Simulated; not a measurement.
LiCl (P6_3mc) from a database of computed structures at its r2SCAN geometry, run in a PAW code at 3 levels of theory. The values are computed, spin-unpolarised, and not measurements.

The LDA input:
```yaml
crystal:
  lattice:
    - [3.8937404213, 0.0, 0.0]
    - [-1.9468702107, 3.3720781205, 0.0]
    - [0.0, 0.0, 6.2258773919]
  atoms:
    - { symbol: Li, position: [0.6666666667, 0.3333333333, 0.8780761529] }
    - { symbol: Li, position: [0.3333333333, 0.6666666667, 0.3780761529] }
    - { symbol: Cl, position: [0.6666666667, 0.3333333333, 0.4969248471] }
    - { symbol: Cl, position: [0.3333333333, 0.6666666667, 0.9969248471] }
kpoints:
  mp_grid: { grid: [12, 12, 4] }
  band_path:
    path:
      - [0.0, 0.0, 0.0]
      - [0.5, 0.0, 0.0]
      - [0.3333333333, 0.3333333333, 0.0]
      - [0.0, 0.0, 0.5]
      - [0.5, 0.0, 0.5]
      - [0.3333333333, 0.3333333333, 0.5]
    npoints: 1
hamiltonian:
  xc: lda
scf:
  occupations: { method: fixed }
  n_extra_bands: 5
output:
  forces: true
  stress: true
  eigenvalues: true
  write_density: true
  write_potential: true
  elf: true
  volumetric_format: npy
```

Main results, then, where recorded, the levels near the gap in eV from the Fermi energy (columns number the bands from 0), one row a point of the path (Γ, M, K, A, L, H):
```
Crystal: 4 atoms, lattice volume = 81.746 Å³
Symmetry: 12 space group operations
Space group: P63mc (ITA 186)
```
```
Basis set: ecut = 420 eV, 1617 PW (Γ)
k-points: 57 of 576 (time reversal used)
SCF converged after 6 iterations
Free energy (F): -2498.774998 eV
Fermi energy:    -0.383100 eV
--- Stress (GPa, compression-positive) ---
       -2.004707       0.000000       0.000000
        0.000000      -2.004707       0.000000
        0.000000       0.000000      -2.048566
  P = ⅓ Tr σ = -2.0193 GPa (-20.193 kbar)
```
```tsv
band_5	band_6	band_7	band_8	band_9	band_10	band_11	band_12
-0.431	-0.431	-0.082	-0.082	0.000	5.597	7.868	9.587
-1.482	-1.232	-0.989	-0.637	-0.373	7.467	7.585	8.780
-1.297	-1.297	-1.046	-0.871	-0.871	7.336	9.055	9.685
-1.231	-0.261	-0.261	-0.261	-0.261	6.936	6.936	9.808
-1.972	-0.700	-0.700	-0.628	-0.628	6.991	6.991	9.565
-1.606	-1.531	-1.531	-0.443	-0.443	8.332	8.332	8.507
```

LDA gives a direct gap of 5.60 eV at Γ.

HSE06. Against the first input these blocks differ (the band path and keys that only write files left aside):
```yaml
kpoints:
  mp_grid: { grid: [6, 6, 4] }
hamiltonian:
  xc: hse06
```

```
Basis set: ecut = 420 eV, 1617 PW (Γ)
k-points: 21 of 144 (time reversal used)
Exchange kernel: α = 0.2500, screened, ω = 0.2079 Å⁻¹, Wigner–Seitz truncation, v(0) = 1046.6779 eV·Å³, q-mesh 6×6×4
hybrid outer 1: dexx = +2.353e-3 eV, tail = 5.25e-6 eV
hybrid outer 2: dexx = +3.492e-8 eV, tail = 1.88e-9 eV, Δε = 1.13e-3 eV, ΔF = 1.04e-5 eV/Å
hybrid SCF converged: 2 outer / 9 inner (+2 warm-up)
Free energy (F): -2577.470769 eV
Fermi energy:    -1.155955 eV
--- Stress (GPa, compression-positive) ---
        0.187991       0.000000       0.000000
        0.000000       0.187991       0.000000
        0.000000       0.000000       0.197877
  P = ⅓ Tr σ = 0.1913 GPa (1.913 kbar)
```
```tsv
band_5	band_6	band_7	band_8	band_9	band_10	band_11	band_12
-0.447	-0.447	-0.088	-0.088	0.000	7.354	9.650	11.457
-1.535	-1.275	-1.016	-0.641	-0.386	9.211	9.330	10.567
-1.330	-1.330	-1.070	-0.905	-0.905	9.060	10.829	11.518
-1.242	-0.271	-0.271	-0.271	-0.271	8.716	8.716	11.671
-2.035	-0.718	-0.718	-0.644	-0.644	8.740	8.740	11.357
-1.670	-1.549	-1.549	-0.456	-0.456	10.140	10.140	10.266
```

The HSE06 gap is direct at Γ: 7.35 eV. The mean stress, +0.2 GPa, is small, and the program warns that its thresholds are loose for a hybrid's stress.

Question: Another run on the same cell gave
```
Basis set: ecut = 500 eV, 2069 PW (Γ)
k-points: 21 of 144 (time reversal used)
hybrid outer 1: dexx = +8.157e-4 eV, tail = 2.25e-6 eV
hybrid outer 2: dexx = +2.707e-8 eV, tail = 1.62e-9 eV, Δε = 3.52e-4 eV, ΔF = 5.82e-5 eV/Å
hybrid SCF converged: 2 outer / 11 inner (+2 warm-up)
Free energy (F): -2585.271325 eV
Fermi energy:    -1.809802 eV
--- Stress (GPa, compression-positive) ---
       -0.243951       0.000000       0.000000
        0.000000      -0.243951       0.000000
        0.000000       0.000000      -0.246554
  P = ⅓ Tr σ = -0.2448 GPa (-2.448 kbar)
```
```tsv
band_5	band_6	band_7	band_8	band_9	band_10	band_11	band_12
-0.456	-0.456	-0.090	-0.090	0.000	8.430	10.833	12.718
-1.577	-1.308	-1.038	-0.656	-0.393	10.281	10.409	11.729
-1.363	-1.363	-1.099	-0.926	-0.926	10.081	11.887	12.719
-1.276	-0.277	-0.277	-0.277	-0.277	9.841	9.841	12.925
-2.093	-0.733	-0.733	-0.659	-0.659	9.820	9.820	12.536
-1.715	-1.592	-1.592	-0.464	-0.464	11.312	11.312	11.324
```
Which level of theory and mesh gave it?

Answer: It is r2SCAN0, judged by the exchange loop and the size of the gap (a near hybrid could fit too), on 6×6×4; the blocks that differ from the first input, but for the band path:
```yaml
kpoints:
  mp_grid: { grid: [6, 6, 4] }
hamiltonian:
  xc: r2scan0
```
r2SCAN0 gives a direct gap of 8.43 eV at Γ. The mean stress, -0.2 GPa, is small, and the program warns that its thresholds are loose for a hybrid's stress.

Small level splittings and stresses of the hybrids carry the error of their coarser meshes.

Totals of different functionals can't be compared.

The meshes of the hybrids are coarse, so their gaps aren't converged to the digits shown.

Run times: 6 timed runs behind this (inputs of 4 atoms) took 4.9 s to 1.7 min of wall time each (median 17 s), on 2 threads of Arm Neoverse V1. Among them: LDA single point, 4.9 s; r2SCAN relaxation, 23 s; HSE06 single point, 79 s; r2SCAN0 single point, 1.7 min. Launch command: `dft run input.yaml --threads 2 --pin off --max-ram 2211MiB --backend cpu --events-out ev --progress --plain --runs-dir out`. This isn't a like-for-like benchmark. The hosts were shared, so the times are rough. The program was a development build.
